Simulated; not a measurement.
**Hf: do energies and stresses tell the same story?**

Computed with DFT PBE, scalar-relativistic, plane waves, PAW.

Settings: cutoff 420 eV, Γ-centred mesh 18×18×8 on the computed 2-atom cell, Gaussian smearing of 0.10 eV; no spin polarisation.

Relaxed cell: P6_3/mmc, a = 3.204 Å, b = 3.204 Å, c = 5.069 Å, α = 90.00°, β = 90.00°, γ = 120.00°, 2 atoms in the primitive cell.

Energies at zero smearing and pressures from the stress tensor, at volumes with shape and atoms relaxed:
| V (Å³/atom) | E − E(first) (meV/atom) | P (GPa) |
| --- | --- | --- |
| 19.830 | 0.00 | 16.99 |
| 20.506 | -60.57 | 11.84 |
| 21.182 | -100.87 | 7.36 |
| 21.858 | -123.40 | 3.42 |
| 22.535 | -130.36 | -0.01 |
| 23.211 | -123.74 | -3.02 |
| 23.887 | -105.28 | -5.64 |
| 24.788 | -64.74 | -8.65 |

**Question.** Check P = −dE/dV between neighbouring volumes, and get the bulk modulus from the pressures alone.

**Answer.** With 1 eV/Å³ = 160.2 GPa:
```json
{"middle V (Å³/atom)": "20.168", "−ΔE/ΔV (GPa)": "14.355", "mean P (GPa)": "14.416"}
{"middle V (Å³/atom)": "20.844", "−ΔE/ΔV (GPa)": "9.551", "mean P (GPa)": "9.599"}
{"middle V (Å³/atom)": "21.520", "−ΔE/ΔV (GPa)": "5.340", "mean P (GPa)": "5.390"}
{"middle V (Å³/atom)": "22.197", "−ΔE/ΔV (GPa)": "1.650", "mean P (GPa)": "1.708"}
{"middle V (Å³/atom)": "22.873", "−ΔE/ΔV (GPa)": "-1.571", "mean P (GPa)": "-1.513"}
{"middle V (Å³/atom)": "23.549", "−ΔE/ΔV (GPa)": "-4.374", "mean P (GPa)": "-4.330"}
{"middle V (Å³/atom)": "24.337", "−ΔE/ΔV (GPa)": "-7.207", "mean P (GPa)": "-7.148"}
```

The two differ by 0.06 GPa at most. The mean of two end pressures misses the average over a step by about ΔV² P″/12, up to 0.06 GPa here; with that taken off 0.03 GPa remains. The stress is the derivative of the free energy, not of the energy at zero smearing, and with free energies 0.00 GPa remains. Around V = 22.535 Å³/atom, the two neighbours give B = −V ΔP/ΔV = 22.535 × 6.44 / 1.352 = 107.4 GPa, against B0 = 107.1 GPa from the Birch–Murnaghan fit of the energies.

Spin–orbit coupling is left out, which can shift energies with elements as heavy as these.

Wall time of the runs with 2 atoms in the input, where recorded: PBE fixed-volume relaxation (7 runs), 16 to 29 s each; PBE single point, 31 s; PBE cell relaxation, 33 s. They ran on one thread of Arm Neoverse V2. Launch command: `dft run input.yaml --threads 1 --pin off --max-ram 2560MiB --backend cpu --events-out ev --progress --plain --runs-dir out`. This isn't a like-for-like benchmark. The hosts were shared, and the program was a development build.
